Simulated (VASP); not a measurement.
ZnCdSe2:

```
Cd Se Zn
1.0
     4.15045    0.00000    0.00000
     0.00000    4.15045    0.00000
     0.00000    0.00000    5.96197
Cd Se Zn
1 2 1
Direct
  0.00000 0.00000 0.00000
  0.50000 0.00000 0.27392
  0.00000 0.50000 0.72608
  0.50000 0.50000 0.50000
```

The cell comes from a database or a generator and needn't be the stable form of this composition.

Base run:

| Quantity | Value |
| --- | --- |
| Program | VASP 6.6.1 |
| Functional | HSE(alpha, omega) |
| Potentials or basis | VASP PAW PBE potentials, release 64 (Cd, Se, Zn) |
| Cutoff | 520 eV |
| k mesh | 4 × 4 × 3 |
| Occupations | fermi-dirac, width 0.05 eV |
| Spin | no spin polarisation |

Its results: band gap on the k mesh 0.98 eV, direct; pressure 1.7 GPa; largest force 0.023 eV/Å.

**Question.** The run is repeated on the same cell with these changes: share of exact exchange from 0.05 to 0.2. What comes out?

**Answer.** Band gap on the k mesh 1.60 eV, direct; pressure 1.0 GPa; largest force 0.063 eV/Å.

Caveats: the PAW data sets were made with another functional, which shifts forces and pressure a little.

Run times: of two timed runs behind this (HSE(alpha single point; inputs of 4 atoms), the shorter took 7.7 min of wall time and the longer 11 min, on one MPI rank of Intel Xeon 6975P-C (Granite Rapids). Launch command: `mpirun -np 1 vasp_std > vasp.out`. The hosts were shared with other jobs, which can slow a run.
